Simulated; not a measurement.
# ZrSe3: the cell at several levels of theory, part 2 of 3

Plane waves. The steps go on from the part before.

### Step 3. Relaxing with r2SCAN+rVV10

It starts from the cell of step 2.

The input, input.yaml:

```yaml
crystal:
  lattice:
    - [5.387321435, 0.0, 0.0046095356]
    - [0.0, 3.7277324858, 0.0]
    - [-1.2160867153, 0.0, 9.2356627691]
  atoms:
    - { symbol: Zr, position: [0.2854267149, 0.25, 0.6596493498] }
    - { symbol: Zr, position: [0.7145732851, 0.75, 0.3403506502] }
    - { symbol: Se, position: [0.763444112, 0.25, 0.5570639381] }
    - { symbol: Se, position: [0.236555888, 0.75, 0.4429360619] }
    - { symbol: Se, position: [0.449144398, 0.25, 0.1708931735] }
    - { symbol: Se, position: [0.550855602, 0.75, 0.8291068265] }
    - { symbol: Se, position: [0.8893225443, 0.25, 0.1615002002] }
    - { symbol: Se, position: [0.1106774557, 0.75, 0.8384997998] }
kpoints:
  mp_grid: { grid: [4, 6, 4] }
hamiltonian:
  xc: r2scan
  dispersion: rvv10
scf:
  occupations: { method: fermi_dirac, width: 0.02 }
relax:
  f_tol: 0.005
  cell: {}
```

Started as:

```bash
dft run input.yaml --threads 8 --pin off --max-ram 20275MiB --backend cpu --events-out ev --progress --plain --runs-dir out
```

Output:

```text
Warning: RAYON_NUM_THREADS=8 ignored (pool sized by the plan → 8); use --threads N
Engine: dft, x86_64-unknown-linux-gnu
Pseudopotentials: kind: paw
Pseudopotential: Zr, paw, valence charge 12, recommended cutoff 500 eV (meta_gga), Zr.paw
Pseudopotential: Se, paw, valence charge 16, recommended cutoff 500 eV (meta_gga), Se.paw
Functional definition: r2SCAN+rVV10
  parameter k0 = 0.174
  parameter k1 = 0.065
  parameter a1 = 4.9479
  exchange = r2scan_x(k0 = k0, k1 = k1, a1 = a1)
  correlation = r2scan_c + rvv10(11.95, 0.0093)
Crystal: 8 atoms, lattice volume = 185.496 Å³
Basis set: ecut = 500 eV, 4693 PW (Γ), exchange–correlation on 180×128×320 points (64 copies of the dense FFT grid, shifted against one another)
Bands: 72, of which v1, the nominal top of the filled ones, is band 60 counted from 1 (59 counted from 0)
Symmetry: 4 space group operations
Space group: P21/m (ITA 11), of the structure as read, at distance tolerance 5.7e-5 Å
k-points: 40 of 96
Non-local potential: Zr, projectors of the file, l = 0: 3, l = 1: 2, l = 2: 2, l = 3: 2
Non-local potential: Se, projectors of the file, l = 0: 2, l = 1: 2, l = 2: 3, l = 3: 1
PAW form: soft (Blöchl's): semilocal exchange-correlation on the pseudo side does not see the compensation charge
rVV10 density: all electrons in the spheres
PAW frozen core: Zr, regenerated for the run's functional (the file was generated under x = pbe(κ = 0.804, μ = 0.2195149727645171), c = pbe(β = 0.06672455060314922))
PAW frozen core: Se, regenerated for the run's functional (the file was generated under x = pbe(κ = 0.804, μ = 0.2195149727645171), c = pbe(β = 0.06672455060314922))
PAW one-centre angular grid: Zr, 590 points (default); XC on 160 Gauss nodes
PAW one-centre angular grid: Se, 590 points (default); XC on 160 Gauss nodes
Initial density: superposition of atomic densities (neutral atoms: chi_scale 0, normalization atom), corrected by the library's trained network
Initial wavefunctions: pseudopotential atomic-orbital guess
Functional: x = r2scan, c = r2scan + rvv10(b = 11.95, C = 0.0093); τ floored in thin density (d = 2e-4 eV/Å³)
SCF iter   1: F=—  HF=-41257.871808 eV  |F-HF|=—  |Δ(HF+E_count)|=         —  Δρ=9.47e-3  dr2=3.30e-1  dr2_τ=4.72e-2  ethr=1.77e-3  ⟨swp⟩=6.0  Hψ=9765  notcnv=0  defer=19
preconditioner: auto → Resta (q_TF=auto, 2.537 Å⁻¹)  ε∞=4.8  [insulator: Δε(μ)=0.345 eV  Ē_g=9.221 eV  σ=0.020 eV  W_gap=1.00  n_scr=52 (ndim 8)  ℏωp=18.1 eV  f_vac=0.037  D(μ)=0.00/eV (n_scr^D=0)  ε∞_Penn≈4.8]
SCF iter   2: F=—  HF=-41257.955676 eV  |F-HF|=—  |Δ(HF+E_count)|=   8.39e-2  Δρ=3.95e-3  dr2=2.77e-2  dr2_τ=6.48e-3  ethr=2.75e-4  ⟨swp⟩=2.9  Hψ=4576  notcnv=0  defer=188
SCF iter   3: F=—  HF=-41257.961146 eV  |F-HF|=—  |Δ(HF+E_count)|=   5.47e-3  Δρ=1.79e-3  dr2=4.06e-3  dr2_τ=1.93e-4  ethr=2.31e-5  ⟨swp⟩=2.1  Hψ=5387  notcnv=0  defer=108
automatic band count: iteration 3 solves 70 bands in place of 72: the levels show a gap, and the empty bands left out lie too high to hold charge; the band table lists the bands solved (type scf.n_extra_bands for more)
SCF iter   4: F=—  HF=-41257.963092 eV  |F-HF|=—  |Δ(HF+E_count)|=   1.95e-3  Δρ=4.70e-4  dr2=3.22e-4  dr2_τ=1.97e-5  ethr=3.38e-6  ⟨swp⟩=2.0  Hψ=3864  notcnv=0  defer=108
SCF iter   5: F=—  HF=-41257.963259 eV  |F-HF|=—  |Δ(HF+E_count)|=   1.67e-4  Δρ=1.16e-4  dr2=2.77e-5  dr2_τ=9.37e-7  ethr=2.68e-7  ⟨swp⟩=2.0  Hψ=5012  notcnv=0  defer=108
SCF iter   6: F=—  HF=-41257.963270 eV  |F-HF|=—  |Δ(HF+E_count)|=   1.05e-5  Δρ=3.96e-5  dr2=2.76e-6  dr2_τ=9.58e-8  ethr=2.31e-8  ⟨swp⟩=2.0  Hψ=5014  notcnv=0  defer=108
SCF iter   7: F=—  HF=-41257.963272 eV  |F-HF|=—  |Δ(HF+E_count)|=   1.94e-6  Δρ=1.09e-5  dr2=4.07e-7  dr2_τ=1.92e-8  ethr=2.30e-9  ⟨swp⟩=2.0  Hψ=5100  notcnv=0  defer=108
SCF iter   8: F=-41257.963272 eV  HF=-41257.963272 eV  |F-HF|=4.02e-9  |Δ(HF+E_count)|=   8.83e-8  Δρ=4.71e-6  dr2=4.22e-8  dr2_τ=2.04e-9  ethr=8.33e-11  ⟨swp⟩=4.0  Hψ=9457  notcnv=0
SCF 1 converged in 8 iterations: F = -41257.963272 eV  dr2 = 4.22e-8
relax step   1: F+E_penalty+E_count = -41257.96327161 eV  Δ(F+E_penalty+E_count) = +0.000e0 eV  max|allowed force component| = 3.660e-1 eV/Å  Δτ_max = 0.0000 Å  P = +1.220 GPa  Ω = 185.496 Å³  (8 SCF iters, dr2 threshold 1.00e-7 eV, accepted)
Crystal: 8 atoms, lattice volume = 204.677 Å³
Basis set: ecut = 500 eV, 5183 PW (Γ), exchange–correlation on 180×128×320 points (64 copies of the dense FFT grid, shifted against one another)
rVV10 density: all electrons in the spheres
Initial density: handed on by an earlier stage of this run
Initial wavefunctions: those handed on with the density
iter 1 solved again at ethr=1.13e-3 eV; its pass at ethr=3.10e-3 eV (dr2=1.36e0 eV) is discarded
SCF iter   1: F=—  HF=-41256.881806 eV  |F-HF|=—  |Δ(HF+E_count)|=         —  Δρ=1.53e-2  dr2=1.37e0  dr2_τ=1.09e0  ethr=1.13e-3  ⟨swp⟩=1.1  Hψ=12775  notcnv=0
automatic band count: iteration 1 solves 69 bands in place of 72: the levels show a gap, and the empty bands left out lie too high to hold charge; the band table lists the bands solved (type scf.n_extra_bands for more)
preconditioner: auto → Resta (q_TF=auto, 2.496 Å⁻¹)  ε∞=5.1  [insulator: Δε(μ)=0.570 eV  Ē_g=8.521 eV  σ=0.020 eV  W_gap=1.00  n_scr=58 (ndim 8)  ℏωp=17.2 eV  f_vac=0.121  D(μ)=0.00/eV (n_scr^D=0)  ε∞_Penn≈5.1]
SCF iter   2: F=—  HF=-41257.901722 eV  |F-HF|=—  |Δ(HF+E_count)|=    1.02e0  Δρ=7.19e-3  dr2=1.47e-1  dr2_τ=1.12e-2  ethr=1.13e-3  ⟨swp⟩=3.0  Hψ=4164  notcnv=0
SCF iter   3: F=—  HF=-41257.885295 eV  |F-HF|=—  |Δ(HF+E_count)|=   1.64e-2  Δρ=2.66e-3  dr2=1.89e-2  dr2_τ=1.42e-3  ethr=1.23e-4  ⟨swp⟩=3.2  Hψ=5451  notcnv=0  defer=60
SCF iter   4: F=—  HF=-41257.887289 eV  |F-HF|=—  |Δ(HF+E_count)|=   1.99e-3  Δρ=1.03e-3  dr2=2.95e-3  dr2_τ=5.26e-5  ethr=1.57e-5  ⟨swp⟩=2.6  Hψ=5360  notcnv=0  defer=60
SCF iter   5: F=—  HF=-41257.887908 eV  |F-HF|=—  |Δ(HF+E_count)|=   6.19e-4  Δρ=3.49e-4  dr2=4.03e-4  dr2_τ=1.03e-5  ethr=2.46e-6  ⟨swp⟩=3.0  Hψ=5009  notcnv=0  defer=61
SCF iter   6: F=—  HF=-41257.887983 eV  |F-HF|=—  |Δ(HF+E_count)|=   7.51e-5  Δρ=1.02e-4  dr2=3.22e-5  dr2_τ=9.38e-7  ethr=3.36e-7  ⟨swp⟩=2.0  Hψ=3585  notcnv=0  defer=61
SCF iter   7: F=—  HF=-41257.888006 eV  |F-HF|=—  |Δ(HF+E_count)|=   2.34e-5  Δρ=3.14e-5  dr2=2.23e-6  dr2_τ=4.99e-8  ethr=2.69e-8  ⟨swp⟩=3.0  Hψ=5096  notcnv=0  defer=61
SCF iter   8: F=-41257.888007 eV  HF=-41257.888007 eV  |F-HF|=3.42e-7  |Δ(HF+E_count)|=   1.07e-6  Δρ=9.27e-6  dr2=2.90e-7  dr2_τ=1.59e-8  ethr=6.67e-10  ⟨swp⟩=4.0  Hψ=10040  notcnv=0
SCF 2 converged in 8 iterations: F = -41257.888007 eV  dr2 = 2.90e-7
relax step   2: F+E_penalty+E_count = -41257.88800708 eV  Δ(F+E_penalty+E_count) = +7.526e-2 eV  max|allowed force component| = 3.224e-1 eV/Å  Δτ_max = 0.1663 Å  P = -1.319 GPa  Ω = 204.677 Å³  energy of the carried Pulay correction = -2.841e-3 eV  (8 SCF iters, dr2 threshold 8.00e-7 eV, rejected (line search))
Crystal: 8 atoms, lattice volume = 194.070 Å³
Basis set: ecut = 500 eV, 4889 PW (Γ), exchange–correlation on 180×128×320 points (64 copies of the dense FFT grid, shifted against one another)
rVV10 density: all electrons in the spheres
iter 1 solved again at ethr=4.80e-4 eV; its pass at ethr=3.10e-3 eV (dr2=5.76e-1 eV) is discarded
SCF iter   1: F=—  HF=-41258.065251 eV  |F-HF|=—  |Δ(HF+E_count)|=         —  Δρ=9.55e-3  dr2=5.83e-1  dr2_τ=3.94e-1  ethr=4.80e-4  ⟨swp⟩=1.4  Hψ=12318  notcnv=0
automatic band count: iteration 1 solves 69 bands in place of 72: the levels show a gap, and the empty bands left out lie too high to hold charge; the band table lists the bands solved (type scf.n_extra_bands for more)
preconditioner: auto → Resta (q_TF=auto, 2.518 Å⁻¹)  ε∞=5.4  [insulator: Δε(μ)=0.777 eV  Ē_g=8.435 eV  σ=0.020 eV  W_gap=1.00  n_scr=56 (ndim 8)  ℏωp=17.7 eV  f_vac=0.058  D(μ)=0.00/eV (n_scr^D=0)  ε∞_Penn≈5.4]
SCF iter   2: F=—  HF=-41258.010078 eV  |F-HF|=—  |Δ(HF+E_count)|=   5.52e-2  Δρ=4.86e-3  dr2=4.49e-2  dr2_τ=5.75e-3  ethr=4.80e-4  ⟨swp⟩=2.3  Hψ=3823  notcnv=0
SCF iter   3: F=—  HF=-41258.009589 eV  |F-HF|=—  |Δ(HF+E_count)|=   4.89e-4  Δρ=2.16e-3  dr2=9.22e-3  dr2_τ=5.49e-4  ethr=3.74e-5  ⟨swp⟩=2.5  Hψ=4209  notcnv=0  defer=11
SCF iter   4: F=—  HF=-41258.011027 eV  |F-HF|=—  |Δ(HF+E_count)|=   1.44e-3  Δρ=5.93e-4  dr2=7.98e-4  dr2_τ=2.24e-5  ethr=7.68e-6  ⟨swp⟩=2.1  Hψ=5421  notcnv=0  defer=11
SCF iter   5: F=—  HF=-41258.011169 eV  |F-HF|=—  |Δ(HF+E_count)|=   1.43e-4  Δρ=2.50e-4  dr2=1.41e-4  dr2_τ=4.78e-6  ethr=6.65e-7  ⟨swp⟩=2.0  Hψ=5114  notcnv=0  defer=11
SCF iter   6: F=—  HF=-41258.011201 eV  |F-HF|=—  |Δ(HF+E_count)|=   3.21e-5  Δρ=5.72e-5  dr2=9.53e-6  dr2_τ=4.03e-7  ethr=1.17e-7  ⟨swp⟩=2.0  Hψ=3629  notcnv=0  defer=11
SCF iter   7: F=—  HF=-41258.011203 eV  |F-HF|=—  |Δ(HF+E_count)|=   2.07e-6  Δρ=1.91e-5  dr2=7.91e-7  dr2_τ=2.45e-8  ethr=7.94e-9  ⟨swp⟩=3.0  Hψ=5147  notcnv=0  defer=11
SCF iter   8: F=—  HF=-41258.011204 eV  |F-HF|=—  |Δ(HF+E_count)|=   2.55e-7  Δρ=4.55e-6  dr2=5.19e-8  dr2_τ=2.64e-9  ethr=6.59e-10  ⟨swp⟩=2.0  Hψ=4589  notcnv=0  defer=11
SCF iter   9: F=—  HF=-41258.011204 eV  |F-HF|=—  |Δ(HF+E_count)|=   2.64e-9  Δρ=2.08e-6  dr2=1.19e-8  dr2_τ=5.83e-10  ethr=4.33e-11  ⟨swp⟩=2.0  Hψ=5069  notcnv=0  defer=11
SCF iter  10: F=—  HF=-41258.011204 eV  |F-HF|=—  |Δ(HF+E_count)|=   1.36e-9  Δρ=7.40e-7  dr2=1.60e-9  dr2_τ=5.47e-11  ethr=9.95e-12  ⟨swp⟩=2.0  Hψ=5069  notcnv=0  defer=11
SCF iter  11: F=—  HF=-41258.011204 eV  |F-HF|=—  |Δ(HF+E_count)|=  7.13e-10  Δρ=1.57e-7  dr2=8.23e-11  dr2_τ=2.84e-12  ethr=1.33e-12  ⟨swp⟩=2.0  Hψ=3623  notcnv=0  defer=11
SCF iter  12: F=-41258.011204 eV  HF=-41258.011204 eV  |F-HF|=5.09e-11  |Δ(HF+E_count)|=  5.82e-11  Δρ=5.64e-8  dr2=9.46e-12  dr2_τ=7.12e-13  ethr=1.00e-12  ⟨swp⟩=4.0  Hψ=8713  notcnv=0
SCF 3 converged in 12 iterations: F = -41258.011204 eV  dr2 = 9.46e-12
relax step   3: F+E_penalty+E_count = -41258.01120365 eV  Δ(F+E_penalty+E_count) = -4.793e-2 eV  max|allowed force component| = 1.389e-1 eV/Å  Δτ_max = 0.0613 Å  P = -0.454 GPa  Ω = 194.070 Å³  energy of the carried Pulay correction = -1.305e-3 eV  (12 SCF iters, accepted)
[... 13 lines left out ...]
relax step   4: F+E_penalty+E_count = -41258.01044133 eV  Δ(F+E_penalty+E_count) = +7.623e-4 eV  max|allowed force component| = 2.365e-1 eV/Å  Δτ_max = 0.0231 Å  P = +0.512 GPa  Ω = 192.371 Å³  energy of the carried Pulay correction = -1.051e-3 eV  (6 SCF iters, dr2 threshold 8.00e-7 eV, rejected (line search))
[... 17 lines left out ...]
relax step   5: F+E_penalty+E_count = -41258.01549026 eV  Δ(F+E_penalty+E_count) = -4.287e-3 eV  max|allowed force component| = 1.868e-2 eV/Å  Δτ_max = 0.0112 Å  P = -0.066 GPa  Ω = 193.252 Å³  energy of the carried Pulay correction = -1.183e-3 eV  (10 SCF iters, accepted)
[... 12 lines left out ...]
relax step   6: F+E_penalty+E_count = -41258.01591039 eV  Δ(F+E_penalty+E_count) = -4.201e-4 eV  max|allowed force component| = 8.590e-3 eV/Å  Δτ_max = 0.0128 Å  P = -0.017 GPa  Ω = 192.967 Å³  energy of the carried Pulay correction = -1.141e-3 eV  (6 SCF iters, dr2 threshold 4.58e-8 eV, accepted)
[... 12 lines left out ...]
relax step   7: F+E_penalty+E_count = -41258.01595592 eV  Δ(F+E_penalty+E_count) = -4.553e-5 eV  max|allowed force component| = 1.133e-3 eV/Å  Δτ_max = 0.0021 Å  P = +0.001 GPa  Ω = 192.978 Å³  energy of the carried Pulay correction = -1.142e-3 eV  (6 SCF iters, dr2 threshold 8.06e-9 eV, accepted)
rVV10 density: all electrons in the spheres
Initial wavefunctions: pseudopotential atomic-orbital guess (no wavefunctions were taken with the density)
iter 1 solved again at ethr=2.03e-7 eV; its pass at ethr=3.10e-3 eV (dr2=2.44e-4 eV) is discarded
SCF iter   1: F=—  HF=-41258.017067 eV  |F-HF|=—  |Δ(HF+E_count)|=         —  Δρ=8.91e-5  dr2=8.36e-7  dr2_τ=7.04e-6  ethr=2.03e-7  ⟨swp⟩=3.2  Hψ=16515  notcnv=0
preconditioner: auto → Resta (q_TF=auto, 2.521 Å⁻¹)  ε∞=4.9  [insulator: Δε(μ)=0.657 eV  Ē_g=8.994 eV  σ=0.020 eV  W_gap=1.00  n_scr=56 (ndim 8)  ℏωp=17.7 eV  f_vac=0.063  D(μ)=0.00/eV (n_scr^D=0)  ε∞_Penn≈4.9]
SCF iter   2: F=—  HF=-41258.017163 eV  |F-HF|=—  |Δ(HF+E_count)|=   9.65e-5  Δρ=4.61e-5  dr2=2.40e-7  dr2_τ=1.48e-6  ethr=6.96e-10  ⟨swp⟩=2.2  Hψ=5293  notcnv=0
SCF iter   3: F=—  HF=-41258.017177 eV  |F-HF|=—  |Δ(HF+E_count)|=   1.42e-5  Δρ=3.06e-6  dr2=2.49e-8  dr2_τ=5.55e-9  ethr=2.00e-10  ⟨swp⟩=2.0  Hψ=5280  notcnv=0
SCF iter   4: F=—  HF=-41258.017177 eV  |F-HF|=—  |Δ(HF+E_count)|=   1.57e-8  Δρ=9.32e-7  dr2=6.70e-10  dr2_τ=2.45e-10  ethr=2.07e-11  ⟨swp⟩=3.0  Hψ=5200  notcnv=0
SCF iter   5: F=—  HF=-41258.017177 eV  |F-HF|=—  |Δ(HF+E_count)|=  6.91e-10  Δρ=2.82e-7  dr2=8.48e-11  dr2_τ=3.07e-11  ethr=1.00e-12  ⟨swp⟩=5.0  Hψ=10578  notcnv=0
SCF iter   6: F=-41258.017177 eV  HF=-41258.017177 eV  |F-HF|=0.00e0  |Δ(HF+E_count)|=  1.31e-10  Δρ=4.93e-8  dr2=6.19e-12  dr2_τ=2.37e-13  ethr=1.00e-12  ⟨swp⟩=4.0  Hψ=8442  notcnv=0
SCF 8 converged in 6 iterations: F = -41258.017177 eV  dr2 = 6.19e-12
relax step   8: F+E_penalty+E_count = -41258.01717734 eV  Δ(F+E_penalty+E_count) = -1.221e-3 eV  max|allowed force component| = 1.135e-3 eV/Å  Δτ_max = 0.0000 Å  P = +0.004 GPa  Ω = 192.978 Å³  stress off target by 7.00e-3 GPa  SCF on the basis re-selected at this cell (its energy is not comparable with the rows above)  (6 SCF iters)
basis re-selected at this cell: Δ(F+E_penalty+E_count) = -1.221e-3 eV, ΔP = +0.003 GPa vs the last step (what re-selecting the basis moved, of the pressure what is left beyond the Pulay correction that the steps carried, after the strain that the cell walked since its last selection, with what the two solves' SCF thresholds leave and, on support functions, any second-order correction that the steps lacked; it is no measure of the basis error at this ecutwfc). This SCF's stress stands 7.00e-3 GPa from its target on what of the cell is left free (relax.cell.stress_tol is 5.00e-2 GPa) and its largest allowed force component is 1.13e-3 eV/Å (relax.f_tol is 5.00e-3 eV/Å): within both
SCF converged after 6 iterations
Free energy (F): -41258.017177 eV
Harris-Foulkes:  -41258.017177 eV  (|F-HF|=0.00e0)
Internal energy: -41258.017177 eV  (E = F + TS)
E sigma→0 (E₀):  -41258.017177 eV
Fermi energy:    9.399827 eV
--- Per-component energies (eV) ---
  E_band       = -2581.722711
  E_kinetic    = 1377.400960
  E_local      = -16486.059277  (includes V_loc(G=0)·N_el)
  E_nonlocal   = -3414.996088
  E_hartree    = 7931.484897
  E_xc         = -893.467724
  E_vxc        = -1056.857266  (∫ρ·V_xc dr)
  E_paw        = -17491.124232  (= ΣΔE_a)
  E_vpaw       = 1080.385593  (= ΣTr[D̂ρ^β])
  E_aug_tail   = -0.001244  (compensation charges beyond the density's cutoff)
  E_vtau       = 55.434922  (kinetic-family band-sum trace: ∫τ·v_τ [+ j·A + Jᵃ·Aᵃ] dr)
  E_ewald      = -12270.336363
  E_core_change = -10.918105  (= ΣΔE_core)
  E_smearing   = -0.000000  (= −TS)
  E_closure    = 0.000000  (closes the sum)
  Σ components = -41258.017177   (vs F -41258.017177, Δ=0.00e0)
--- Forces (eV/Å), atoms counted from 1 ---
  atom   1  Zr     0.00113481     0.00000000    -0.00089192
  atom   2  Zr    -0.00113481     0.00000000     0.00089192
  atom   3  Se    -0.00068203     0.00000000     0.00029564
  atom   4  Se     0.00068203     0.00000000    -0.00029564
  atom   5  Se    -0.00024792     0.00000000     0.00004228
  atom   6  Se     0.00024792     0.00000000    -0.00004228
  atom   7  Se     0.00094342     0.00000000    -0.00052521
  atom   8  Se    -0.00094342     0.00000000     0.00052521
  max |Σ_I F_I| component: 2.17e-19 eV/Å
--- Stress (GPa, compression-positive) ---
        0.000246       0.000000      -0.000673
        0.000000       0.005645       0.000000
       -0.000673       0.000000       0.006928
  P = ⅓ Tr σ = 0.0043 GPa (0.043 kbar)
--- Relaxed structure (7 steps of the walk, 5 accepted, 1 SCFs on fresh bases) ---
  F+E_penalty+E_count = -41258.01717734 eV   max|allowed force component| = 1.135e-3 eV/Å   (the final SCF, on the basis selected at the relaxed cell)
  cell:  # Å, volume = 192.9778 Å³
    - [5.456740330216459, 1.0419626266294581e-18, -0.004820166982281672]
    - [7.305188765344527e-19, 3.763750043514423, -1.1146908150584293e-17]
    - [-1.2480607019163712, -2.7855394477341047e-17, 9.397326372343661]
  atoms:
    - { symbol: Zr, position: [0.2855626174090751, 0.25, 0.6562981104792588] }
    - { symbol: Zr, position: [0.7144373825909248, 0.75, 0.34370188952074093] }
    - { symbol: Se, position: [0.7630853459212913, 0.25, 0.554751666175764] }
    - { symbol: Se, position: [0.2369146540787087, 0.75, 0.4452483338242359] }
    - { symbol: Se, position: [0.45641004777199107, 0.25, 0.1734311393333091] }
    - { symbol: Se, position: [0.5435899522280091, 0.75, 0.8265688606666908] }
    - { symbol: Se, position: [0.8849707552104265, 0.25, 0.16775885573996627] }
    - { symbol: Se, position: [0.11502924478957373, 0.75, 0.8322411442600336] }
```

Run time: 70 s. Hardware: 8 threads of Intel Xeon Platinum 8488C (Sapphire Rapids), shared host; peak memory 1.9 GiB.

Step by step:

```csv
step,energy change (meV/atom),largest force (eV/Å),pressure (GPa),volume (Å³/atom)
1,0.0,0.3660,1.22,23.187
2*,9.4,0.3224,-1.32,25.585
3,-6.0,0.1389,-0.45,24.259
4*,-5.9,0.2365,0.51,24.046
5,-6.5,0.0187,-0.07,24.157
6,-6.6,0.0086,-0.02,24.121
7,-6.6,0.0011,0.00,24.122
8,-6.7,0.0011,0.00,24.122
```

A star marks a trial step that the optimiser took back.

Step 8 solves the same cell on a plane-wave basis chosen anew, so the energy can jump there without a move.

The table lists every geometry solved, with passes on a fresh basis, whose energies don't compare exactly with the rows above.

|  | before | after | change |
| --- | --- | --- | --- |
| a (Å) | 5.387 | 5.457 | +1.29 % |
| b (Å) | 3.728 | 3.764 | +0.97 % |
| c (Å) | 9.315 | 9.480 | +1.77 % |
| β (°) | 97.452 | 97.616 | +0.17 % |
| volume (Å³/atom) | 23.187 | 24.122 | +4.03 % |
| shortest distance (Å) | 2.384 | 2.346 | -1.60 % |
| space group | P2_1/m | P2_1/m | same |

(Part 2 of 3 ends here.)
